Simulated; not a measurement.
A plane-wave DFT run (scalar-relativistic PAW potentials unless the input names others): input and command.

```yaml
crystal:
  lattice:
    - [11.4332820637, 0.0, 0.0]
    - [0.0, 4.1543080842, 0.0]
    - [0.0, 0.0, 4.357606481]
  atoms:
    - { symbol: Sn, position: [0.6182247288, 0.75, 0.4062833853] }
    - { symbol: Sn, position: [0.8817752712, 0.25, 0.9062833853] }
    - { symbol: Sn, position: [0.3817752712, 0.25, 0.5937166147] }
    - { symbol: Sn, position: [0.1182247288, 0.75, 0.0937166147] }
    - { symbol: Se, position: [0.142550852, 0.25, 0.5230310369] }
    - { symbol: Se, position: [0.642550852, 0.25, 0.9769689631] }
    - { symbol: Se, position: [0.357449148, 0.75, 0.0230310369] }
    - { symbol: Se, position: [0.857449148, 0.75, 0.4769689631] }
basis:
  ecutwfc: 420
kpoints:
  mp_grid: { grid: [4, 8, 6] }
hamiltonian:
  xc: pbesol
  hubbard: { sites: [{ species: Se, l: f, u_eff: 30.0 }] }
scf:
  occupations: { method: gaussian, width: 0.02 }
  max_iter: 75
output:
  forces: true
  eigenvalues: true
  stress: true
```

```bash
dft run input.yaml --threads 2 --pin off --max-ram 5120MiB --backend cpu --events-out ev --progress --plain --runs-dir out
```

Question: Will this input run?

Answer: The program refuses it, because of a U on a shell that isn't there (hamiltonian.hubbard: not typed → {"sites": [{"species": "Se", "l": "f", "u_eff": 30.0}]}). Without that key it is accepted.

Abridged log:
```
Error: inconsistent input (hamiltonian.hubbard.sites[].l, hamiltonian.hubbard.sites[].shell): the file of Se doesn't list 4f, and it can't be added: PBE doesn't bind the shell 4f of the free atom, whose level lies at +1.12 eV. Type an atom or ion with it (hamiltonian.pseudopotentials.projection_atoms), take another file or name another shell
```

Cost: 1 run of about 0.0057 core-minutes, on Arm Neoverse N1 (shared hosts).